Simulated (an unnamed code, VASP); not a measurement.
# MnGa15P16 (Mn on the Ga site in GaP) in two plane-wave programs, part 2 of 2

One calculation is typed for both programs; each brings its own data sets. How far apart do they land? The cell is taken from a series of runs on this material, whose earlier steps may have relaxed, scaled, displaced or heated it; both programs get it as it stands.

VASP 6.6.1 and the unnamed code.

So far: Starting point; the unnamed code: single point, HSE06.

In doubt: a hybrid run on one k-point (step 2), which bears on gaps, levels and energies.

### Step 3. VASP: single point, HSE06

Level of this step: HSE06, spin-polarised from a ferromagnetic start; plane waves and PAW (Ga_d, Mn_pv, P) (VASP).

The same cell, functional, mesh and smearing now go to VASP, with its own data sets.

Lines of VASP's logs that name or quote its potential files are left out.

The run reads the wave functions of an earlier VASP run, which isn't shown here.

INCAR reads:

```
SYSTEM = MnGa15P16
PREC = Accurate
ENCUT = 400
EDIFF = 1E-06
NELM = 100
ISMEAR = -1
SIGMA = 0.01
LREAL = Auto
ALGO = Normal
LHFCALC = .TRUE.
AEXX = 0.25
GGA = PE
HFSCREEN = 0.208
LASPH = .TRUE.
NELECT = 289
NBANDS = 167
ISPIN = 2
MAGMOM = 0 0 0 0 0 0 0 0 0 0 0 0 0 0 0 4.03 0.01 0.01 0 0.01 0.01 0 0 0.01 0.01 0.01 0.01 0 0.01 0.01 0.01 0.01
LMAXMIX = 4
PRECFOCK = Fast
LORBIT = 11
LWAVE = .FALSE.
LCHARG = .FALSE.
ISIF = 2
NUPDOWN = 5
```

POSCAR reads:

```
MnGa15P16
1.0
   -5.5051284811      5.5051284811     -5.5051284811
    5.5051284811      5.5051284811      5.5051284811
    5.5051284811     -5.5051284811     -5.5051284811
Ga Mn P
15 1 16
Direct
    0.0032777762      0.9999760686      0.0032363421
    0.0032341366      0.2523209349      0.7510760273
    0.9983482822      0.4995451197      0.4977540275
    0.9984229798      0.7467532323      0.2504034201
    0.2504276554      0.9995221118      0.7503523243
    0.2506273517      0.2476750968      0.4977961524
    0.2507261964      0.7469286593      0.9983751454
    0.5023731789      0.9986262731      0.5024812102
    0.4976468294      0.2473408599      0.2503804097
    0.4976333670      0.4993395704      0.9982695169
    0.5027252717      0.7517856147      0.7497927833
    0.7505224902      0.9994616788      0.2503807658
    0.7514320919      0.2525408560      0.0033485503
    0.7504727563      0.4994029081      0.7502057014
    0.7498675210      0.7518061834      0.5024964403
    0.2504315040      0.4992870840      0.2501612584
    0.0018082588      0.0008612302      0.7517913272
    0.0004546526      0.2495076746      0.4990922453
    0.0004767461      0.4996866719      0.2506244627
    0.0004884184      0.7480129336      0.0003096101
    0.2504064869      0.9983258310      0.5003956806
    0.2504422679      0.2491835851      0.2503933730
    0.2504816180      0.4995538402      0.0000966322
    0.2505382781      0.7495968988      0.7491072624
    0.5006284020      0.9982767779      0.2505444900
    0.4992207939      0.2494162535      0.0003747786
    0.5006707491      0.4996612094      0.7492328653
    0.5005708201      0.7495242149      0.5004807795
    0.7518748123      0.0009147361      0.0017606369
    0.7516759158      0.2506881646      0.7516089034
    0.7491117141      0.4995639803      0.5003214778
    0.7491745451      0.7494762682      0.2503338231
```

KPOINTS reads:

```
Automatic mesh
0
Gamma
1 1 1
0 0 0
```

PAW data sets: Ga_d, Mn_pv and P (PBE family, release 64).

Launch:

```bash
$ export OMP_NUM_THREADS=3
$ mpirun -np 1 vasp_gam
```

Numbers of over 12 decimals in the logs are rounded to 6 here.

What it wrote:

```text
[banner, memory and clock lines left out]
running    1 mpi-ranks, on    1 nodes
[...]
Offloading initialized ...    1 GPUs detected
[...]
LDA part: xc-table for (Slater+PW92), standard interpolation
 found WAVECAR, reading the header
 POSCAR, INCAR and KPOINTS ok, starting setup
[...]
reading WAVECAR
 the WAVECAR file was read successfully
 initial charge from wavefunction
 entering main loop
       N       E                     dE             d eps       ncg     rms          rms(c)
DAV:   1    -0.174426546552E+03   -0.17443E+03   -0.99790E+00   816   0.232E+01    0.445E+00
DAV:   2    -0.174594854192E+03   -0.16831E+00   -0.24997E+00   760   0.733E+00    0.461E+00
DAV:   3    -0.174636217649E+03   -0.41363E-01   -0.53671E-01   880   0.263E+00    0.425E+00
DAV:   4    -0.174637515178E+03   -0.12975E-02   -0.38017E-02   840   0.798E-01    0.262E+00
[...]
DAV:  11    -0.174634877735E+03    0.37426E-05   -0.53133E-06   632   0.165E-02    0.494E-02
DAV:  12    -0.174634876327E+03    0.14077E-05   -0.21067E-06   504   0.118E-02    0.278E-02
DAV:  13    -0.174634875691E+03    0.63656E-06   -0.10752E-06   424   0.841E-03
   1 F= -.17463488E+03 E0= -.17463488E+03  d E =0.000000E+00  mag=     5.0000
```

Hardware: 1 × NVIDIA H100 80GB HBM3 (shared with other runs) with 1 MPI rank × 3 threads of AMD EPYC 7R13 (Zen 3), shared host.

OUTCAR, selected parts (step 3):

```text
  Total        3.3437474      3.3466704      3.3472490     -0.0472919      0.0813912      0.0448269
  in kB        8.0275252      8.0345426      8.0359317     -0.1135363      0.1954006      0.1076185
  external PRESSURE =       8.0326665 kB  Pullay stress =       0.0000000 kB

 POSITION                                       TOTAL-FORCE (eV/Angst)
 -----------------------------------------------------------------------------------
      5.50477      5.50522      5.46914         0.034545      0.034841     -0.028116
      5.50602     -2.72791     -2.76352         0.030633      0.033608     -0.032147
     -0.00578      5.50590     -5.48618        -0.035674      0.035310      0.038317
     -0.00697      8.22892     -2.76398        -0.031388     -0.035464     -0.030980
      8.25465      2.75035     -0.00692        -0.000556      0.000673     -0.002053
      2.72418      0.00279     -2.75668        -0.037192      0.029232      0.033398
      8.22784     -0.00397     -2.76453        -0.035541     -0.038041     -0.030202
      5.49816      5.49697     -0.03429        -0.032229     -0.026383     -0.035179
      0.00041      2.72288     -2.75634         0.031301     -0.031206      0.031432
      5.50499     -0.00714     -5.48621         0.033294     -0.026029      0.036844
      5.49881      2.77854     -2.75660        -0.034618      0.029821      0.032052
      2.74882      8.25551     -0.00794         0.001298      0.001901      0.000940
     -2.72803      5.50857     -2.76489         0.033267      0.026401     -0.029752
      2.74781      2.75075     -5.51215         0.003545     -0.003977     -0.004227
[...]
-----------------------------------------------------------------------------------
    total drift:                               -0.008576     -0.004834     -0.016517

  FREE ENERGIE OF THE ION-ELECTRON SYSTEM (eV)
  ---------------------------------------------------
  free  energy   TOTEN  =      -174.6348756908 eV

  energy  without entropy=     -174.6348756908  energy(sigma->0) =     -174.63487569

 magnetization (x)
# of ion       s       p       d       tot
------------------------------------------
    1        0.002   0.002   0.002   0.007
    2        0.002   0.002   0.002   0.007
    3        0.002   0.002   0.002   0.007
    4        0.002   0.002   0.002   0.007
    5        0.000   0.002   0.000   0.003
    6        0.002   0.002   0.002   0.007
    7        0.002   0.002   0.002   0.007
    8        0.002   0.002   0.002   0.007
    9        0.002   0.002   0.002   0.007
   10        0.002   0.002   0.002   0.007
   11        0.002   0.002   0.002   0.007
   12        0.000   0.002   0.000   0.003
   13        0.002   0.002   0.002   0.007
[...]
--------------------------------------------------
tot          0.055   0.201   4.129   4.385

[... 3 further parts left out ...]
[key lines of the parts left out:]
E-fermi :   4.2066
```

The cell holds one magnetic atom, so no antiferromagnetic order fits into it.

### Step 4. Comparison

Known differences besides the potentials themselves: exact exchange at q = 0 is treated differently, which shows on coarse meshes; VASP keeps PBE cores, the unnamed code makes them for the functional; the cutoff is 420 eV in the unnamed code and 400 eV in VASP (PREC = Accurate, projectors in real space); VASP takes a coarser grid for exact exchange (PRECFOCK = Fast); site moments are counted in spheres of each program's own size. Total energies have different zeros and are not compared.

Both answers:

```csv
quantity,unnamed code,VASP,difference
"total moment, fixed by the input (μB)",5.00,5.00,0.00
moment on Mn16 (μB),4.03,4.21,-0.18
```

Forces on 7 of the 32 atoms, those with the largest forces and the largest differences (eV/Å; atoms numbered as in POSCAR):

```csv
atom,"unnamed code x, y, z","VASP x, y, z"
Ga3,"-0.034, 0.033, 0.031","-0.036, 0.035, 0.038"
Ga7,"-0.030, -0.036, -0.028","-0.036, -0.038, -0.030"
Ga15,"0.028, -0.036, 0.027","0.034, -0.038, 0.029"
P19,"0.289, -0.292, 0.291","0.295, -0.298, 0.297"
P22,"-0.293, -0.290, -0.290","-0.299, -0.297, -0.297"
P23,"-0.292, 0.291, 0.291","-0.298, 0.298, 0.297"
P28,"0.293, 0.294, -0.291","0.299, 0.300, -0.298"
```

The forces differ by 3.3 meV/Å r.m.s., which is 3.0 % of the r.m.s. force of 0.107 eV/Å (both taken over all components). The cell carries a charge of -1 e against a uniform background, so its pressure also hangs on how the neutralising background is counted, and in a defect's cell a gap may be the spacing between its levels.

### Step 5. Results

```yaml
r_m_s_force_difference_single_point_hse06: 3.3 meV/Å
```

The r.m.s. force difference is 3.3 meV/Å (single point, HSE06), within the 12 meV/Å picked in this series as the mark of a large difference. The data sets hold unlike numbers of valence electrons (291 in the unnamed code and 289 in VASP), so part of the differences may come from the potentials. How closely two codes agree says nothing of how well the functional describes the real material.

[Lines on the potential files, build, host, timing and source positions are cut from VASP's logs without a mark.]

[Logs are printed without paths, hosts, clocks, repeated set-up lines and the standing remarks that a program may print on its own settings, such as how far it seeks lower states.]

[Hosts, paths, dates, database ids (printed as entryN), source tags and the programs' standing remarks are cut or masked in the printed files.]

[VASP runs that did not converge can be left out without a line of their own.]
